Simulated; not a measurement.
# BN: the effect of functional

BN:

```
CELL_PARAMETERS angstrom
2.49121 0.00000 0.00000
-1.23834 2.16163 0.00000
-0.62643 -1.08081 3.00225
ATOMIC_POSITIONS crystal
N 0.66851 0.33238 0.98500
B 0.97964 0.98350 0.00181
```

The cell comes from a database or a generator and needn't be the stable form of this composition.

The cell isn't the ideal one: volume scaled by 0.98.

Alike in all runs:

* Program: an electronic-structure code
* Task: single point
* Potentials or basis: all-electron LAPW, scalar-relativistic
* Basis error allowed: 0.001 eV/atom
* k mesh: 13 × 13 × 9
* Occupations: fermi-dirac, width 0.05 eV
* Spin: no spin polarisation

One run gave: gap on the mesh 2.70 eV; pressure 7.2 GPa; largest force 2.87 eV/Å. Which functional did it use?
A. r2SCAN
B. PBEsol
C. LDA

B.

```tsv
functional	cutoff	gap on the mesh (eV)	pressure (GPa)	largest force (eV/Å)
LDA	570 eV (chosen from the basis error)	2.63	1.7	2.84
PBEsol	567 eV (chosen from the basis error)	2.70	7.2	2.87
r2SCAN	567 eV (chosen from the basis error)	3.28	6.5	2.87
```

Caveats: an odd mesh through Γ misses points on the zone boundary, where band edges often lie; forces of over 1 eV/Å show positions far from the minimum, so gaps and moduli don't describe the material at rest.

Wall-clock times with 2 atoms in the input: PBEsol single point, 3.6 min; r2SCAN single point, 3.6 min; LDA single point, 3.7 min. They ran on one thread of Arm Neoverse N1. The times give a sense of scale, and aren't a controlled comparison. The hosts were shared with other jobs. The program was a development build.
